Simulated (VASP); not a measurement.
# PtS (P4_2/mmc) in VASP: further runs

One crystal, PtS, is run at these levels: PBEsol; tasks: single point.

Program: VASP 6.6.1. These are calculated values, not measurements. Logs are shortened: lines on timing, memory, paths and dates and some standing lists are left out, and cuts for length are marked.

**1. The crystal as given**

Symmetry: P4_2/mmc, No. 131, tetragonal system. Conventional cell: a = 3.494 Å, b = 3.494 Å, c = 6.116 Å, α = 90.00°, β = 90.00°, γ = 90.00°. Pt (site symmetry mmm) is surrounded by 4 S at 2.32 Å. S (site symmetry -4m2) has 4 Pt at 2.32 Å as nearest neighbours.

The cell comes from a database or a generator and needn't be the stable form of this composition.

**2. Single point, PBEsol**

The input, INCAR:

```
PREC = Accurate
ENCUT = 450
EDIFF = 1E-6
ISMEAR = 0
SIGMA = 0.2
LREAL = F
LASPH = T
NELM = 100
ALGO = Normal
ISIF = 2
LWAVE = F
LCHARG = F
GGA = PS
NBANDS = 24
ADDGRID = F
```

The input, KPOINTS:

```
Automatic mesh
0
Gamma
  4 4 2
```

The input, POSCAR:

```
PtS
1.0
    3.4944617300      0.0000000000      0.0000000000
    0.0000000000      3.4944617300      0.0000000000
    0.0000000000      0.0000000000      6.1162938900
Pt S
2 2
Direct
    0.0000000000      0.5000000000      0.0000000000
    0.5000000000      0.0000000000      0.5000000000
    0.0000000000      0.0000000000      0.2500000000
    0.0000000000      0.0000000000      0.7500000000
```

Potentials or basis: VASP PAW PBE potentials, release 64 (Pt, S).

Started as:

```bash
> cat potpaw_PBE.64/Pt/POTCAR potpaw_PBE.64/S/POTCAR > POTCAR
> mpirun -np 1 vasp_std > vasp.out
```

OUTCAR:

```text
PREC = Accurate
   ENCUT = 450
   EDIFF = 1E-6
   ISMEAR = 0
   LREAL = F
   LASPH = T
   NELM = 100
   ISIF = 2
   GGA = PS

 Found     12 irreducible k-points:

 Following reciprocal coordinates:
            Coordinates               Weight
  0.000000  0.000000  0.000000      1.000000
  0.250000  0.000000  0.000000      4.000000
  0.500000  0.000000  0.000000      2.000000
  0.250000  0.250000  0.000000      4.000000
  0.500000  0.250000  0.000000      4.000000
  0.500000  0.500000  0.000000      1.000000
   k-points           NKPTS =     12   k-points in BZ     NKDIM =     12   number of bands    NBANDS=     24
   number of dos      NEDOS =    301   number of ions     NIONS =      4
   total plane-waves  NPLWV =  24192
   dimension x,y,z NGX =    24 NGY =   24 NGZ =   42
   dimension x,y,z NGXF=    48 NGYF=   48 NGZF=   84
   ions per type =               2   2
   NGX,Y,Z   is equivalent  to a cutoff of  11.42, 11.42, 11.42 a.u.
   NGXF,Y,Z  is equivalent  to a cutoff of  22.84, 22.84, 22.83 a.u.
 SYSTEM =  unknown system
   PREC   = accura    normal or accurate (medium, high low for compatibility)
   ISTART =      0    job   : 0-new  1-cont  2-samecut
   ICHARG =      2    charge: 1-file 2-atom 10-const
   ISPIN  =      1    spin polarized calculation?
   LNONCOLLINEAR =      F non collinear calculations
   LSORBIT =      F    spin-orbit coupling
   LASPH  =      T    aspherical Exc in radial PAW
   ENCUT  =  450.0 eV  33.07 Ry    5.75 a.u.   6.04  6.04 10.58*2*pi/ulx,y,z
   NELM   =    100;   NELMIN=  2; NELMDL= -5     # of ELM steps
   EDIFF  = 0.1E-05   stopping-criterion for ELM
   LREAL  =      F    real-space projection
   EDIFFG = 0.1E-04   stopping-criterion for IOM
   NSW    =      0    number of steps for IOM
   IBRION =     -1    ionic relax: 0-MD 1-quasi-New 2-CG
   NFREE  =      0    steps in history (QN), initial steepest desc. (CG)
   ISIF   =      2    stress and relaxation
   ISYM   =      2    0-nonsym 1-usesym 2-fastsym
   POTIM  = 0.5000    time-step for ionic-motion
   TEBEG  =    0.0;   TEEND  =   0.0 temperature during run
   PSTRESS=    0.0 pullay stress
   NELECT =      32.0000    total number of electrons
   NUPDOWN=      -1.0000    fix difference up-down
   EMIN   =  10.00;   EMAX   =-10.00  energy-range for DOS
   EFERMI =   0.00;   METHOD = LEGACY
   ISMEAR =     0;   SIGMA  =   0.20  broadening in eV -4-tet -1-fermi 0-gaus
   EFERMI_NEDOS =   21; number of points for ismear=-14 and -15
   IALGO  =     38    algorithm
   IMIX   =      4    mixing-type and parameters
     AMIX     =   0.40;   BMIX     =  1.00
     AMIX_MAG =   1.60;   BMIX_MAG =  1.00
  volume/ion in A,a.u.               =      18.67       126.00
  Fermi-wavevector in a.u.,A,eV,Ry     =   1.234171  2.332244 20.724081  1.523177
  Thomas-Fermi vector in A             =   2.368871
   LORBIT       =      0    0 simple, 1 ext, 2 COOP (PROOUT), +10 PAW based schemes
   GGA     = PS    functional components
   LHFCALC =     F    Hartree Fock is set to
   AEXX    =    0.0000 exact exchange contribution
   IVDW    =     0    specifies the selected vdW correction
   LEPSILON=     F    determine dielectric tensor
   LRPA    =     F    only Hartree local field effects (RPA)
 non-spin polarized calculation
 Gauss-broadening in eV      SIGMA  =   0.20
  energy-cutoff  :      450.00
  volume of cell :       74.69
 maximum number of plane-waves:      1648
   NGX = 13   NGY = 13   NGZ = 21

 number of electron      31.9999991 magnetization

 Free energy of the ion-electron system (eV)
  ---------------------------------------------------
  ext. energy  EPLUGINS =         0.00000000
  ---------------------------------------------------
  free energy    TOTEN  =       -24.33081667 eV

  energy without entropy =      -24.32367600  energy(sigma->0) =      -24.32724633

 E-fermi :   6.7993     XC(G=0): -11.0288

 val. band max:        6.5802146235   @ k =   0.5000   0.5000   0.0000
 cond. band min:       6.9475809483   @ k =   0.5000   0.5000   0.0000
 fundamental gap:      0.3673663248
 Fermi energy:         6.7992585582

 k-point     1 :       0.0000    0.0000    0.0000
  band No.  band energies     occupation
      1      -8.8053      2.00000
      2      -6.6447      2.00000
      3      -2.2549      2.00000
      4       0.3086      2.00000
      5       0.3086      2.00000
      6       2.2913      2.00000
[... 16 lines left out ...]
     23      14.1800      0.00000
     24      14.1800      0.00000

 k-point     2 :       0.2500    0.0000    0.0000
  band No.  band energies     occupation
      1      -8.4020      2.00000
      2      -6.7584      2.00000
      3      -1.6892      2.00000
      4       0.4260      2.00000
      5       0.5667      2.00000
      6       0.9918      2.00000
[... 16 lines left out ...]
     23      15.0706      0.00000
     24      15.9112      0.00000

 k-point     3 :       0.5000    0.0000    0.0000
  band No.  band energies     occupation
      1      -7.9267      2.00000
      2      -6.8723      2.00000
      3      -0.7925      2.00000
      4      -0.5888      2.00000
      5       0.5503      2.00000
      6       1.3181      2.00000
[... 16 lines left out ...]
     23      15.4879      0.00000
     24      16.0351      0.00000

 k-point     4 :       0.2500    0.2500    0.0000
  band No.  band energies     occupation
      1      -7.9777      2.00000
      2      -6.8627      2.00000
      3      -1.0857      2.00000
      4       0.2545      2.00000
      5       0.9008      2.00000
      6       1.0368      2.00000
[... 16 lines left out ...]
     23      14.9986      0.00000
     24      15.3169      0.00000

 k-point     5 :       0.5000    0.2500    0.0000
  band No.  band energies     occupation
      1      -7.4712      2.00000
      2      -6.9685      2.00000
      3      -0.5263      2.00000
      4      -0.0947      2.00000
      5       0.3769      2.00000
      6       0.9113      2.00000
[... 16 lines left out ...]
     23      15.7365      0.00000
     24      15.9423      0.00000

 k-point     6 :       0.5000    0.5000    0.0000
  band No.  band energies     occupation
      1      -7.0671      2.00000
      2      -6.9156      2.00000
      3      -0.4888      2.00000
      4      -0.4888      2.00000
      5       0.4716      2.00000
      6       1.1984      2.00000
[... 16 lines left out ...]
     23      13.7172      0.00000
     24      15.9263      0.00000

 [... further k-points ...]
[... 5 lines left out ...]
  --------------------------------------------------------------------------------------
  -------------------------------------------------------------------------------------
  Total       -0.7465323     -0.7465323     -1.6398064      0.0000000      0.0000000      0.0000000
  in kB      -16.0143858    -16.0143858    -35.1766312      0.0000000      0.0000000      0.0000000
  external PRESSURE =     -22.4018009 kB  Pullay stress =       0.0000000 kB

 VOLUME and BASIS-vectors are now :
 -----------------------------------------------------------------------------
  energy-cutoff  :      450.00
  volume of cell :       74.69
      direct lattice vectors                 reciprocal lattice vectors
     3.494461730  0.000000000  0.000000000     0.286167106  0.000000000  0.000000000
     0.000000000  3.494461730  0.000000000     0.000000000  0.286167106  0.000000000
     0.000000000  0.000000000  6.116293890     0.000000000  0.000000000  0.163497703

 POSITION                                       TOTAL-FORCE (eV/Angst)
 -----------------------------------------------------------------------------------
      0.00000      1.74723      0.00000         0.000000      0.000000      0.000000
      1.74723      0.00000      3.05815         0.000000      0.000000      0.000000
      0.00000      0.00000      1.52907        -0.000000      0.000000      0.000000
      0.00000      0.00000      4.58722         0.000000      0.000000     -0.000000
 -----------------------------------------------------------------------------------
    total drift:                                0.000000      0.000000     -0.000000

  FREE ENERGIE OF THE ION-ELECTRON SYSTEM (eV)
  ---------------------------------------------------
  free  energy   TOTEN  =       -24.3308166666 eV

  energy  without entropy=      -24.3236759980  energy(sigma->0) =      -24.32724633
```

Wall time 11 s (1 thread of Intel Xeon Platinum 8375C at 2.90GHz (Ice Lake), shared host); peak memory 0.16 GiB.

The run converged, but some of its settings lie outside the range that counts as converged, so its numbers aren't taken as properties of the crystal.

Results:

```
Free energy            : -24.3308 eV
Pressure               : -2.2 GPa
Band gap on the k mesh : 0.37 eV, direct
```

Caveat: the k mesh is coarse (spacing up to 0.51 Å⁻¹), so the values aren't converged; the PAW data sets were made with another functional, which shifts forces and pressure a little; spin-orbit coupling is left out, which moves the levels of the heavy elements.

**3. Single point, PBEsol**

INCAR: that of step 2 with these lines changed.

```diff
@@ -4,3 +4,3 @@
 ISMEAR = 0
-SIGMA = 0.2
+SIGMA = 0.01
 LREAL = F
```

KPOINTS is that of step 2.

POSCAR is that of step 2.

Potentials or basis: VASP PAW PBE potentials, release 64 (Pt, S).

Started as:

```bash
> cat potpaw_PBE.64/Pt/POTCAR potpaw_PBE.64/S/POTCAR > POTCAR
> mpirun -np 1 vasp_std > vasp.out
```

It took 13 s on 1 thread of Intel Xeon Platinum 8375C at 2.90GHz (Ice Lake), shared host; peak memory 0.16 GiB.

The run converged, but some of its settings lie outside the range that counts as converged, so its numbers aren't taken as properties of the crystal.

What came out:

```yaml
Free_energy: -24.3292 eV
Pressure: -2.3 GPa
Band_gap_on_the_k_mesh: 0.36 eV, direct
```

Caveat: the k mesh is coarse (spacing up to 0.51 Å⁻¹), so the values aren't converged; the PAW data sets were made with another functional, which shifts forces and pressure a little; spin-orbit coupling is left out, which moves the levels of the heavy elements.

**4. The reference run**

An earlier run on the cell as given: functional PBE; potentials or basis VASP PAW PBE potentials, release 64 (Pt, S); cutoff 520 eV; k mesh 8 × 8 × 5; occupations fermi-dirac, width 0.05 eV; no spin polarisation.

* Pressure: 2.3 GPa
* Band gap on the k mesh: 0.40 eV, direct
